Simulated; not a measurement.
## Si₇Ge at several levels of theory

Method: plane-wave DFT with PAW. The atoms stay where they are, in a cell that isn't relaxed at these levels; pressure is positive in compression.

```cif
data_structure
_symmetry_space_group_name_H-M 'P 1'
_symmetry_Int_Tables_number 1
_cell_length_a 5.4654
_cell_length_b 5.4654
_cell_length_c 5.4654
_cell_angle_alpha 90.000
_cell_angle_beta 90.000
_cell_angle_gamma 90.000
_cell_volume 163.25
loop_
_atom_site_label
_atom_site_type_symbol
_atom_site_fract_x
_atom_site_fract_y
_atom_site_fract_z
_atom_site_occupancy
Si1 Si 0.25262 0.25262 0.25262 1
Si2 Si 0.00000 0.50000 0.50000 1
Si3 Si 0.50000 0.50000 0.00000 1
Si4 Si 0.50000 0.00000 0.50000 1
Si5 Si 0.74738 0.25262 0.74738 1
Si6 Si 0.74738 0.74738 0.25262 1
Si7 Si 0.25262 0.74738 0.74738 1
Ge1 Ge 0.00000 0.00000 0.00000 1
```

* occupation rule: Gaussian smearing, 0.02 eV
* spin treatment: unpolarised

```json
{"functional": "PBE", "mesh": "8×8×8", "cutoff (eV)": "420", "gap on mesh (eV)": "0.40", "P (GPa)": "1.7", "largest force (eV/Å)": "0.048"}
{"functional": "r2SCAN", "mesh": "8×8×8", "cutoff (eV)": "500", "gap on mesh (eV)": "0.58", "P (GPa)": "0.2", "largest force (eV/Å)": "0.028"}
```

**Question.** What do the runs give for LDA, PBEsol?

**Answer.** They give:

```csv
functional,mesh,cutoff (eV),gap on mesh (eV),P (GPa),largest force (eV/Å)
LDA,8×8×8,420,0.29,-2.0,0.029
PBEsol,8×8×8,420,0.28,-0.3,0.003
```

Wall time of the runs with 8 atoms in the input: PBEsol single point, 17 s; LDA single point, 17 s; PBE single point, 21 s; r2SCAN single point, 26 s. They ran on 2 threads of AMD EPYC (Zen 3) or Intel Xeon at 2.5 GHz (Skylake/Cascade Lake). Each time covers all that its run computed. The hosts were shared, and the program was a development build.
